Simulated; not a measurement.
The system is TiRh.

```
CELL_PARAMETERS angstrom
2.98800 0.00000 0.00000
0.00000 2.98800 0.00000
0.00000 0.00000 3.35000
ATOMIC_POSITIONS crystal
Rh 0.00000 0.00000 0.00000
Ti 0.50000 0.50000 0.50000
```

```yaml
Program: an electronic-structure code
Task: single point
Functional: PBE
Potentials_or_basis: all-electron LAPW, scalar-relativistic
Cutoff: 264 eV (chosen from the basis error)
Basis_error_allowed: 0.001 eV/atom
k_mesh: 9 × 9 × 8
Occupations: fermi-dirac, width 0.05 eV
Spin: no spin polarisation
```

On this cell: pressure 0.5 GPa; largest force under 0.003 eV/Å; band gap on the k mesh none (metal or under the smearing width).

The same run follows on a disturbed copy (atoms moved at random, drawn with an rms of 0.05 Å):

```
Rh Ti
1.0
     2.98800    0.00000    0.00000
     0.00000    2.98800    0.00000
     0.00000    0.00000    3.35000
Rh Ti
1 1
Direct
  0.99333 0.00013 0.00863
  0.48819 0.50090 0.50897
```

What does the disturbed cell give?

The energy (extrapolated to zero smearing) moves by +0.2 meV/atom; pressure 0.5 GPa; largest force 0.061 eV/Å; band gap on the k mesh none (metal or under the smearing width).

Forces on the atoms (eV/Å):
```
Rh  -0.061  0.009  0.005
Ti   0.061 -0.009 -0.005
```

Stress tensor (GPa, compression positive):
```
-0.40  0.00  0.00
 0.00 -0.38  0.00
 0.00  0.00  2.39
```

Timing: of two timed runs behind this (PBE single point; inputs of 2 atoms), the shorter took 25 s of wall time and the longer 2.7 min, on one thread of Arm Neoverse V1. Launch command: `dft run input.yaml --threads 1 --pin off --max-ram 3072MiB --backend cpu --events-out ev --progress --plain --runs-dir out`. The hosts were shared, so the times are rough. The program was a development build.
